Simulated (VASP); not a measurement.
# AlCu3 (Fm-3m) in VASP: a series of runs

One crystal, AlCu3, is run at these levels: PBE; tasks: single point.

All numbers are computed with VASP 6.6.1; they aren't measurements. Logs are shortened: lines on timing, memory, paths and dates and some standing lists are left out, and cuts for length are marked.

**1. The crystal as given**

Symmetry: Fm-3m, No. 225, cubic system. The conventional cell has a = 5.776 Å, b = 5.776 Å, c = 5.776 Å, α = 90.00°, β = 90.00°, γ = 90.00°. Cu (site symmetry -43m) has 4 Al at 2.50 Å and 4 Cu at 2.50 Å as nearest neighbours. Cu (site symmetry m-3m) has 8 Cu at 2.50 Å as nearest neighbours. Al (site symmetry m-3m) has 8 Cu at 2.50 Å as nearest neighbours.

The cell comes from a database or a generator and needn't be the stable form of this composition.

**2. Single point, PBE**

The input, INCAR:

```
  PREC = Accurate
  ENCUT = 700
  EDIFF = 1E-6
  ISMEAR = 0
  SIGMA = 0.1
  LREAL = F
  LASPH = T
  NELM = 100
  ALGO = Normal
  ISIF = 2
  LWAVE = F
  LCHARG = F
  GGA = PE
  NBANDS = 26
  ADDGRID = F
```

The input, KPOINTS:

```
Automatic mesh
0
Gamma
  7 7 7
```

The input, POSCAR:

```
AlCu3
1.0
    0.0000000000      2.8880109880      2.8880109880
    2.8880109880      0.0000000000      2.8880109880
    2.8880109880      2.8880109880      0.0000000000
Cu Al
3 1
Direct
    0.7500000000      0.7500000000      0.7500000000
    0.2500000000      0.2500000000      0.2500000000
    0.5000000000      0.5000000000      0.5000000000
    0.0000000000      0.0000000000      0.0000000000
```

Potentials or basis: VASP PAW PBE potentials, release 64 (Cu, Al).

The run is started by

```
$ cat potpaw_PBE.64/Cu/POTCAR potpaw_PBE.64/Al/POTCAR > POTCAR
$ mpirun -np 1 vasp_std > vasp.out
```

OUTCAR:

```text
PREC = Accurate
   ENCUT = 700
   EDIFF = 1E-6
   ISMEAR = 0
   LREAL = F
   LASPH = T
   NELM = 100
   ISIF = 2
   GGA = PE

 Found     20 irreducible k-points:

 Following reciprocal coordinates:
            Coordinates               Weight
  0.000000  0.000000  0.000000      1.000000
  0.142857  0.000000  0.000000      8.000000
  0.285714  0.000000  0.000000      8.000000
  0.428571  0.000000  0.000000      8.000000
  0.142857  0.142857  0.000000      6.000000
  0.285714  0.142857  0.000000     24.000000
   k-points           NKPTS =     20   k-points in BZ     NKDIM =     20   number of bands    NBANDS=     26
   number of dos      NEDOS =    301   number of ions     NIONS =      4
   total plane-waves  NPLWV =  46656
   dimension x,y,z NGX =    36 NGY =   36 NGZ =   36
   dimension x,y,z NGXF=    72 NGYF=   72 NGZF=   72
   ions per type =               3   1
   NGX,Y,Z   is equivalent  to a cutoff of  14.65, 14.65, 14.65 a.u.
   NGXF,Y,Z  is equivalent  to a cutoff of  29.31, 29.31, 29.31 a.u.
 SYSTEM =  unknown system
   PREC   = accura    normal or accurate (medium, high low for compatibility)
   ISTART =      0    job   : 0-new  1-cont  2-samecut
   ICHARG =      2    charge: 1-file 2-atom 10-const
   ISPIN  =      1    spin polarized calculation?
   LNONCOLLINEAR =      F non collinear calculations
   LSORBIT =      F    spin-orbit coupling
   LASPH  =      T    aspherical Exc in radial PAW
   ENCUT  =  700.0 eV  51.45 Ry    7.17 a.u.   8.81  8.81  8.81*2*pi/ulx,y,z
   NELM   =    100;   NELMIN=  2; NELMDL= -5     # of ELM steps
   EDIFF  = 0.1E-05   stopping-criterion for ELM
   LREAL  =      F    real-space projection
   EDIFFG = 0.1E-04   stopping-criterion for IOM
   NSW    =      0    number of steps for IOM
   IBRION =     -1    ionic relax: 0-MD 1-quasi-New 2-CG
   NFREE  =      0    steps in history (QN), initial steepest desc. (CG)
   ISIF   =      2    stress and relaxation
   ISYM   =      2    0-nonsym 1-usesym 2-fastsym
   POTIM  = 0.5000    time-step for ionic-motion
   TEBEG  =    0.0;   TEEND  =   0.0 temperature during run
   PSTRESS=    0.0 pullay stress
   NELECT =      36.0000    total number of electrons
   NUPDOWN=      -1.0000    fix difference up-down
   EMIN   =  10.00;   EMAX   =-10.00  energy-range for DOS
   EFERMI =   0.00;   METHOD = LEGACY
   ISMEAR =     0;   SIGMA  =   0.10  broadening in eV -4-tet -1-fermi 0-gaus
   EFERMI_NEDOS =   21; number of points for ismear=-14 and -15
   IALGO  =     38    algorithm
   IMIX   =      4    mixing-type and parameters
     AMIX     =   0.40;   BMIX     =  1.00
     AMIX_MAG =   1.60;   BMIX_MAG =  1.00
  volume/ion in A,a.u.               =      12.04        81.28
  Fermi-wavevector in a.u.,A,eV,Ry     =   1.485594  2.807366 30.027919  2.206990
  Thomas-Fermi vector in A             =   2.598986
   LORBIT       =      0    0 simple, 1 ext, 2 COOP (PROOUT), +10 PAW based schemes
   GGA     = PE    functional components
   LHFCALC =     F    Hartree Fock is set to
   AEXX    =    0.0000 exact exchange contribution
   IVDW    =     0    specifies the selected vdW correction
   LEPSILON=     F    determine dielectric tensor
   LRPA    =     F    only Hartree local field effects (RPA)
 non-spin polarized calculation
 Gauss-broadening in eV      SIGMA  =   0.10
  energy-cutoff  :      700.00
  volume of cell :       48.18
 maximum number of plane-waves:      2085
   NGX = 17   NGY = 17   NGZ = 17

 number of electron      36.0000017 magnetization

 Free energy of the ion-electron system (eV)
  ---------------------------------------------------
  ext. energy  EPLUGINS =         0.00000000
  ---------------------------------------------------
  free energy    TOTEN  =       -15.58614893 eV

  energy without entropy =      -15.58356107  energy(sigma->0) =      -15.58485500

 E-fermi :   8.7980     XC(G=0): -12.3260

 val. band max:        8.5693392132   @ k =   0.2857   0.2857   0.0000
 cond. band min:       8.8680913139   @ k =  -0.2857   0.1429   0.0000
 fundamental gap:      0.2987521007
 Fermi energy:         8.7980126623

 k-point     1 :       0.0000    0.0000    0.0000
  band No.  band energies     occupation
      1      -1.9209      2.00000
      2       3.9694      2.00000
      3       3.9694      2.00000
      4       4.0551      2.00000
      5       4.0551      2.00000
      6       4.0551      2.00000
[... 18 lines left out ...]
     25      15.5508      0.00000
     26      15.5508      0.00000

 k-point     2 :       0.1429    0.0000    0.0000
  band No.  band energies     occupation
      1      -1.6386      2.00000
      2       3.9299      2.00000
      3       3.9299      2.00000
      4       3.9420      2.00000
      5       4.2143      2.00000
      6       4.2143      2.00000
[... 18 lines left out ...]
     25      15.0546      0.00000
     26      15.6451      0.00000

 k-point     3 :       0.2857    0.0000    0.0000
  band No.  band energies     occupation
      1      -0.8116      2.00000
      2       3.4655      2.00000
      3       3.9834      2.00000
      4       3.9834      2.00000
      5       4.4487      2.00000
      6       4.4487      2.00000
[... 18 lines left out ...]
     25      16.3292      0.00000
     26      17.3205      0.00000

 k-point     4 :       0.4286    0.0000    0.0000
  band No.  band energies     occupation
      1       0.4775      2.00000
      2       2.1472      2.00000
      3       4.0844      2.00000
      4       4.0844      2.00000
      5       4.5417      2.00000
      6       4.5864      2.00000
[... 18 lines left out ...]
     25      18.4413      0.00000
     26      19.7967      0.00000

 k-point     5 :       0.1429    0.1429    0.0000
  band No.  band energies     occupation
      1      -1.5451      2.00000
      2       3.6914      2.00000
      3       4.0756      2.00000
      4       4.1657      2.00000
      5       4.1657      2.00000
      6       4.1766      2.00000
[... 18 lines left out ...]
     25      16.7557      0.00000
     26      16.7558      0.00000

 k-point     6 :       0.2857    0.1429    0.0000
  band No.  band energies     occupation
      1      -0.9017      2.00000
      2       3.4655      2.00000
      3       4.0821      2.00000
      4       4.1414      2.00000
      5       4.3669      2.00000
      6       4.4109      2.00000
[... 18 lines left out ...]
     25      17.5966      0.00000
     26      17.9977      0.00000

 [... further k-points ...]
[... 5 lines left out ...]
  --------------------------------------------------------------------------------------
  -------------------------------------------------------------------------------------
  Total        1.8229986      1.8229986      1.8229986      0.0000000     -0.0000000     -0.0000000
  in kB       60.6276014     60.6276014     60.6276014      0.0000000     -0.0000000     -0.0000000
  external PRESSURE =      60.6276014 kB  Pullay stress =       0.0000000 kB

 VOLUME and BASIS-vectors are now :
 -----------------------------------------------------------------------------
  energy-cutoff  :      700.00
  volume of cell :       48.18
      direct lattice vectors                 reciprocal lattice vectors
     0.000000000  2.888010988  2.888010988    -0.173129535  0.173129535  0.173129535
     2.888010988  0.000000000  2.888010988     0.173129535 -0.173129535  0.173129535
     2.888010988  2.888010988  0.000000000     0.173129535  0.173129535 -0.173129535

 POSITION                                       TOTAL-FORCE (eV/Angst)
 -----------------------------------------------------------------------------------
      4.33202      4.33202      4.33202        -0.000000      0.000000      0.000000
      1.44401      1.44401      1.44401        -0.000000     -0.000000     -0.000000
      2.88801      2.88801      2.88801         0.000000      0.000000      0.000000
      0.00000      0.00000      0.00000         0.000000      0.000000      0.000000
 -----------------------------------------------------------------------------------
    total drift:                                0.000000      0.000000      0.000000

  FREE ENERGIE OF THE ION-ELECTRON SYSTEM (eV)
  ---------------------------------------------------
  free  energy   TOTEN  =       -15.5861489304 eV

  energy  without entropy=      -15.5835610672  energy(sigma->0) =      -15.58485500
```

It took 35 s on 1 thread of Intel Xeon Platinum 8259CL at 2.50GHz (Skylake/Cascade Lake), shared host; peak memory 0.21 GiB.

The run converged, but some of its settings lie outside the range that counts as converged, so its numbers aren't taken as properties of the crystal.

Results:

```yaml
Free_energy: -15.5861 eV
Pressure: 6.1 GPa
Band_gap_on_the_k_mesh: none (metal or under the smearing width)
```

**3. Single point, PBE**

INCAR is that of step 2.

KPOINTS is that of step 2.

The input, POSCAR:

```
AlCu3
1.0
    0.0000000000      2.8880109880      2.8880109880
    2.8880109880      0.0000000000      2.8880109880
    2.8880109880      2.8880109880      0.0000000000
Cu Al
3 1
Direct
    0.7356810000      0.7300070000      0.7614400000
    0.2731870000      0.2520390000      0.2306780000
    0.5098200000      0.5036970000      0.4975940000
   -0.0032560000      0.0106290000     -0.0174080000
```

Potentials or basis: VASP PAW PBE potentials, release 64 (Cu, Al).

The run is started by

```
$ cat potpaw_PBE.64/Cu/POTCAR potpaw_PBE.64/Al/POTCAR > POTCAR
$ mpirun -np 1 vasp_std > vasp.out
```

Wall time 4.3 min (1 thread of Intel Xeon Platinum 8259CL at 2.50GHz (Skylake/Cascade Lake), shared host); peak memory 0.41 GiB.

The run converged, but some of its settings lie outside the range that counts as converged, so its numbers aren't taken as properties of the crystal.

Results:

- Free energy: -15.4918 eV
- Pressure: 7.1 GPa
- Largest force: 0.955 eV/Å
- Band gap on the k mesh: none (metal or under the smearing width)

**4. Single point, PBE**

INCAR, as its differences from that of step 3:

```diff
@@ -1,3 +1,3 @@
   PREC = Accurate
-  ENCUT = 700
+  ENCUT = 550
   EDIFF = 1E-6
```

The input, KPOINTS:

```
Automatic mesh
0
Gamma
  8 8 8
```

The input, POSCAR:

```
AlCu3
1.0
    0.0000000000      2.8880109880      2.8880109880
    2.8880109880      0.0000000000      2.8880109880
    2.8880109880      2.8880109880      0.0000000000
Cu Al
3 1
Direct
    0.7500000000      0.7500000000      0.7500000000
    0.2500000000      0.2500000000      0.2500000000
    0.5000000000      0.5000000000      0.5000000000
    0.0000000000      0.0000000000      0.0000000000
```

The run is started by

```
$ cat potpaw_PBE.64/Cu/POTCAR potpaw_PBE.64/Al/POTCAR > POTCAR
$ mpirun -np 1 vasp_std > vasp.out
```

Wall time 30 s (1 thread of Intel Xeon Platinum 8259CL at 2.50GHz (Skylake/Cascade Lake), shared host); peak memory 0.19 GiB.

The run converged, but some of its settings lie outside the range that counts as converged, so its numbers aren't taken as properties of the crystal.

Results:

```
Free energy            : -15.5717 eV
Pressure               : 6.5 GPa
Band gap on the k mesh : none (metal or under the smearing width)
```

**5. Single point, PBE**

INCAR is that of step 4.

KPOINTS is that of step 4.

The input, POSCAR:

```
AlCu3
1.0
    0.0000000000      2.8880109880      2.8880109880
    2.8880109880      0.0000000000      2.8880109880
    2.8880109880      2.8880109880      0.0000000000
Cu Al
3 1
Direct
    0.7356810000      0.7300070000      0.7614400000
    0.2731870000      0.2520390000      0.2306780000
    0.5098200000      0.5036970000      0.4975940000
   -0.0032560000      0.0106290000     -0.0174080000
```

The run is started by

```
$ cat potpaw_PBE.64/Cu/POTCAR potpaw_PBE.64/Al/POTCAR > POTCAR
$ mpirun -np 1 vasp_std > vasp.out
```

Run time: 4 min. Hardware: 1 thread of Intel Xeon Platinum 8259CL at 2.50GHz (Skylake/Cascade Lake), shared host; peak memory 0.4 GiB.

These settings aren't checked as converged: the numbers below hold their error.

What came out:

* Free energy: -15.4795 eV
* Pressure: 7.4 GPa
* Largest force: 0.935 eV/Å
* Band gap on the k mesh: none (metal or under the smearing width)
